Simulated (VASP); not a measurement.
# CsH (Pm-3m) in VASP: a series of runs

One crystal, CsH, is run at these levels: PBE; tasks: single point.

Everything below comes from runs of VASP 6.6.1. Logs are shortened: lines on timing, memory, paths and dates and some standing lists are left out, and cuts for length are marked.

## Step 1: The crystal as given

It takes space group Pm-3m (No. 221, cubic). The conventional cell has a = 3.818 Å, b = 3.818 Å, c = 3.818 Å, α = 90.00°, β = 90.00°, γ = 90.00°. Cs (site symmetry m-3m) has 8 H at 3.31 Å as nearest neighbours. H (site symmetry m-3m) has 8 Cs at 3.31 Å as nearest neighbours.

The cell comes from a database or a generator and needn't be the stable form of this composition.

## Step 2: Single point, PBE

Contents of INCAR:

```
ADDGRID = F ; ALGO = Normal
EDIFF = 1E-6 ; ENCUT = 250
GGA = PE ; ISIF = 2
ISMEAR = 0 ; LASPH = T
LCHARG = F ; LREAL = F
LWAVE = F ; NBANDS = 12
NELM = 100 ; PREC = Accurate
SIGMA = 0.05
```

Contents of KPOINTS:

```
k-points
0
Gamma
  3 3 3
```

Contents of POSCAR:

```
CsH
1.0
    3.8184085400      0.0000000000      0.0000000000
    0.0000000000      3.8184085400      0.0000000000
    0.0000000000      0.0000000000      3.8184085400
Cs H
1 1
Direct
    0.0000000000      0.0000000000      0.0000000000
    0.5000000000      0.5000000000      0.5000000000
```

Potentials or basis: VASP PAW PBE potentials, release 64 (Cs_sv, H).

Run with:

```sh
cat potpaw_PBE.64/Cs_sv/POTCAR potpaw_PBE.64/H/POTCAR > POTCAR
mpirun -np 1 vasp_std > vasp.out
```

OUTCAR:

```text
EDIFF = 1E-6
   ENCUT = 250
   GGA = PE
   ISIF = 2
   ISMEAR = 0
   LASPH = T
   LREAL = F
   NELM = 100
   PREC = Accurate

 Found      4 irreducible k-points:

 Following reciprocal coordinates:
            Coordinates               Weight
  0.000000  0.000000  0.000000      1.000000
  0.333333  0.000000  0.000000      6.000000
  0.333333  0.333333  0.000000     12.000000
  0.333333  0.333333  0.333333      8.000000
   k-points           NKPTS =      4   k-points in BZ     NKDIM =      4   number of bands    NBANDS=     12
   number of dos      NEDOS =    301   number of ions     NIONS =      2
   total plane-waves  NPLWV =   8000
   dimension x,y,z NGX =    20 NGY =   20 NGZ =   20
   dimension x,y,z NGXF=    40 NGYF=   40 NGZF=   40
   ions per type =               1   1
   NGX,Y,Z   is equivalent  to a cutoff of   8.71,  8.71,  8.71 a.u.
   NGXF,Y,Z  is equivalent  to a cutoff of  17.42, 17.42, 17.42 a.u.
 SYSTEM =  unknown system
   PREC   = accura    normal or accurate (medium, high low for compatibility)
   ISTART =      0    job   : 0-new  1-cont  2-samecut
   ICHARG =      2    charge: 1-file 2-atom 10-const
   ISPIN  =      1    spin polarized calculation?
   LNONCOLLINEAR =      F non collinear calculations
   LSORBIT =      F    spin-orbit coupling
   LASPH  =      T    aspherical Exc in radial PAW
   ENCUT  =  250.0 eV  18.37 Ry    4.29 a.u.   4.92  4.92  4.92*2*pi/ulx,y,z
   NELM   =    100;   NELMIN=  2; NELMDL= -5     # of ELM steps
   EDIFF  = 0.1E-05   stopping-criterion for ELM
   LREAL  =      F    real-space projection
   EDIFFG = 0.1E-04   stopping-criterion for IOM
   NSW    =      0    number of steps for IOM
   IBRION =     -1    ionic relax: 0-MD 1-quasi-New 2-CG
   NFREE  =      0    steps in history (QN), initial steepest desc. (CG)
   ISIF   =      2    stress and relaxation
   ISYM   =      2    0-nonsym 1-usesym 2-fastsym
   POTIM  = 0.5000    time-step for ionic-motion
   TEBEG  =    0.0;   TEEND  =   0.0 temperature during run
   PSTRESS=    0.0 pullay stress
   NELECT =      10.0000    total number of electrons
   NUPDOWN=      -1.0000    fix difference up-down
   EMIN   =  10.00;   EMAX   =-10.00  energy-range for DOS
   EFERMI =   0.00;   METHOD = LEGACY
   ISMEAR =     0;   SIGMA  =   0.05  broadening in eV -4-tet -1-fermi 0-gaus
   EFERMI_NEDOS =   21; number of points for ismear=-14 and -15
   IALGO  =     38    algorithm
   IMIX   =      4    mixing-type and parameters
     AMIX     =   0.40;   BMIX     =  1.00
     AMIX_MAG =   1.60;   BMIX_MAG =  1.00
  volume/ion in A,a.u.               =      27.84       187.85
  Fermi-wavevector in a.u.,A,eV,Ry     =   0.923689  1.745519 11.608509  0.853201
  Thomas-Fermi vector in A             =   2.049353
   LORBIT       =      0    0 simple, 1 ext, 2 COOP (PROOUT), +10 PAW based schemes
   GGA     = PE    functional components
   LHFCALC =     F    Hartree Fock is set to
   AEXX    =    0.0000 exact exchange contribution
   IVDW    =     0    specifies the selected vdW correction
   LEPSILON=     F    determine dielectric tensor
   LRPA    =     F    only Hartree local field effects (RPA)
 non-spin polarized calculation
 Gauss-broadening in eV      SIGMA  =   0.05
  energy-cutoff  :      250.00
  volume of cell :       55.67
 maximum number of plane-waves:       506
 NGX is ok and might be reduce to    20
   NGX =  9   NGY =  9   NGZ =  9

 number of electron      10.0000026 magnetization

 Free energy of the ion-electron system (eV)
  ---------------------------------------------------
  ext. energy  EPLUGINS =         0.00000000
  ---------------------------------------------------
  free energy    TOTEN  =        -4.43489183 eV

  energy without entropy =       -4.43489183  energy(sigma->0) =       -4.43489183

 E-fermi :   0.3566     XC(G=0):  -7.9448

 val. band max:        0.0759269052   @ k =   0.3333   0.3333   0.3333
 cond. band min:       4.0366750297   @ k =   0.3333   0.0000   0.0000
 fundamental gap:      3.9607481246
 Fermi energy:         0.3566017243

 k-point     1 :       0.0000    0.0000    0.0000
  band No.  band energies     occupation
      1     -21.1100      2.00000
      2      -7.1960      2.00000
      3      -7.1960      2.00000
      4      -7.1960      2.00000
      5      -1.2750      2.00000
      6       4.0610      0.00000
      7       4.0610      0.00000
      8       7.8791      0.00000
      9      10.1013      0.00000
     10      10.1013      0.00000
     11      10.1013      0.00000
     12      11.1050      0.00000

 k-point     2 :       0.3333    0.0000    0.0000
  band No.  band energies     occupation
      1     -20.9948      2.00000
      2      -8.3793      2.00000
      3      -7.0813      2.00000
      4      -7.0813      2.00000
      5      -0.0735      2.00000
      6       4.0367      0.00000
      7       4.6078      0.00000
      8       7.2736      0.00000
      9       7.2736      0.00000
     10       8.7626      0.00000
     11      10.4157      0.00000
     12      11.1543      0.00000

 k-point     3 :       0.3333    0.3333    0.0000
  band No.  band energies     occupation
      1     -20.8835      2.00000
      2      -8.2053      2.00000
      3      -8.1309      2.00000
      4      -6.9745      2.00000
      5      -0.1680      2.00000
      6       4.4202      0.00000
      7       6.6174      0.00000
      8       6.9210      0.00000
      9       7.6975      0.00000
     10       8.1421      0.00000
     11       8.4006      0.00000
     12      10.5595      0.00000

 k-point     4 :       0.3333    0.3333    0.3333
  band No.  band energies     occupation
      1     -20.7753      2.00000
      2      -8.0443      2.00000
      3      -7.9737      2.00000
      4      -7.9737      2.00000
      5       0.0759      2.00000
      6       4.4409      0.00000
      7       4.4409      0.00000
      8       6.2008      0.00000
      9       8.5719      0.00000
     10       8.5719      0.00000
     11       8.7494      0.00000
     12      14.4823      0.00000

------------------------ aborting loop because EDIFF is reached ----------------------------------------

  FORCE on cell =-STRESS in cart. coord.  units (eV):
  Direction    XX          YY          ZZ          XY          YZ          ZX
  --------------------------------------------------------------------------------------
  -------------------------------------------------------------------------------------
  Total       -0.0449304     -0.0449304     -0.0449304     -0.0000000      0.0000000      0.0000000
  in kB       -1.2930140     -1.2930140     -1.2930140     -0.0000000      0.0000000      0.0000000
  external PRESSURE =      -1.2930140 kB  Pullay stress =       0.0000000 kB

 VOLUME and BASIS-vectors are now :
 -----------------------------------------------------------------------------
  energy-cutoff  :      250.00
  volume of cell :       55.67
      direct lattice vectors                 reciprocal lattice vectors
     3.818408540  0.000000000  0.000000000     0.261889211  0.000000000  0.000000000
     0.000000000  3.818408540  0.000000000     0.000000000  0.261889211  0.000000000
     0.000000000  0.000000000  3.818408540     0.000000000  0.000000000  0.261889211

 POSITION                                       TOTAL-FORCE (eV/Angst)
 -----------------------------------------------------------------------------------
      0.00000      0.00000      0.00000         0.000000      0.000000      0.000000
      1.90920      1.90920      1.90920         0.000000      0.000000      0.000000
 -----------------------------------------------------------------------------------
    total drift:                                0.000000      0.000000      0.000000

  FREE ENERGIE OF THE ION-ELECTRON SYSTEM (eV)
  ---------------------------------------------------
  free  energy   TOTEN  =        -4.4348918269 eV

  energy  without entropy=       -4.4348918269  energy(sigma->0) =       -4.43489183
```

OSZICAR:

```text
N       E                     dE             d eps       ncg     rms          rms(c)
DAV:   1     0.256587768476E+02    0.25659E+02   -0.29539E+03    96   0.418E+02
DAV:   2    -0.376968764825E+01   -0.29428E+02   -0.28787E+02   124   0.872E+01
DAV:   3    -0.513047768933E+01   -0.13608E+01   -0.13598E+01   108   0.212E+01
DAV:   4    -0.513695128681E+01   -0.64736E-02   -0.64735E-02   128   0.173E+00
DAV:   5    -0.513697467725E+01   -0.23390E-04   -0.23390E-04   112   0.106E-01    0.338E+00
DAV:   6    -0.455000886481E+01    0.58697E+00   -0.63965E-01   112   0.269E+00    0.143E+00
DAV:   7    -0.442478214228E+01    0.12523E+00   -0.62349E-01   108   0.255E+00    0.578E-01
DAV:   8    -0.444063670270E+01   -0.15855E-01   -0.60536E-02   100   0.902E-01    0.343E-01
DAV:   9    -0.443470909473E+01    0.59276E-02   -0.15115E-02   104   0.391E-01    0.469E-02
DAV:  10    -0.443488304854E+01   -0.17395E-03   -0.10594E-03   104   0.129E-01    0.144E-02
DAV:  11    -0.443488970333E+01   -0.66548E-05   -0.11385E-05   108   0.185E-02    0.755E-03
DAV:  12    -0.443489198138E+01   -0.22780E-05   -0.57043E-06   120   0.934E-03    0.515E-03
DAV:  13    -0.443489182690E+01    0.15448E-06   -0.20252E-06    96   0.461E-03
   1 F= -.44348918E+01 E0= -.44348918E+01  d E =-.172552E-15
```

stdout:

```text
POSCAR found type information on POSCAR CsH
 POSCAR found :  2 types and       2 ions
 scaLAPACK will be used
 LDA part: xc-table for (Slater+PW92), standard interpolation
 POSCAR, INCAR and KPOINTS ok, starting setup
 FFT: planning ... GRIDC
 FFT: planning ... GRID_SOFT
 FFT: planning ... GRID
 WAVECAR not read
 entering main loop
```

Run time: 2.3 s. Hardware: 1 thread of Intel Xeon Platinum 8488C (Sapphire Rapids), shared host; peak memory 0.11 GiB.

These settings aren't checked as converged: the numbers below hold their error.

What came out:

| Property | Result |
| --- | --- |
| Free energy | -4.4349 eV |
| Band gap on the k mesh | 3.96 eV, indirect (least direct gap 4.11 eV) |

Caveat: the k mesh is coarse (spacing up to 0.55 Å⁻¹), so the values aren't converged; the cutoff is under 1.25 times the usual one of these potentials, so pressure, stress and relaxed cells hold a basis-set (Pulay) error; spin-orbit coupling is left out, which moves the levels of the heavy elements; an odd mesh through Γ misses points on the zone boundary, where band edges often lie.

## Step 3: Single point, PBE

INCAR, as its differences from that of step 2:

```diff
@@ -1,3 +1,3 @@
 ADDGRID = F ; ALGO = Normal
-EDIFF = 1E-6 ; ENCUT = 250
+EDIFF = 1E-6 ; ENCUT = 300
 GGA = PE ; ISIF = 2
```

KPOINTS is that of step 2.

POSCAR is that of step 2.

Potentials or basis: VASP PAW PBE potentials, release 64 (Cs_sv, H).

Run with:

```sh
cat potpaw_PBE.64/Cs_sv/POTCAR potpaw_PBE.64/H/POTCAR > POTCAR
mpirun -np 1 vasp_std > vasp.out
```

It took 2.4 s on 1 thread of Intel Xeon Platinum 8488C (Sapphire Rapids), shared host; peak memory 0.12 GiB.

These settings aren't checked as converged: the numbers below hold their error.

What came out:

```yaml
Free_energy: -4.4398 eV
Pressure: 0.1 GPa
Band_gap_on_the_k_mesh: 3.97 eV, indirect (least direct gap 4.11 eV)
```

Caveat: the k mesh is coarse (spacing up to 0.55 Å⁻¹), so the values aren't converged; the cutoff is under 1.25 times the usual one of these potentials, so pressure, stress and relaxed cells hold a basis-set (Pulay) error; spin-orbit coupling is left out, which moves the levels of the heavy elements; an odd mesh through Γ misses points on the zone boundary, where band edges often lie.

## Step 4: The reference run

An earlier run on the cell as given: functional PBE; potentials or basis VASP PAW PBE potentials, release 64 (Cs_sv, H); cutoff 520 eV; k mesh 7 × 7 × 7; occupations fermi-dirac, width 0.05 eV; no spin polarisation.

* Pressure: 0.4 GPa
* Band gap on the k mesh: 3.05 eV, indirect (least direct gap 3.17 eV)
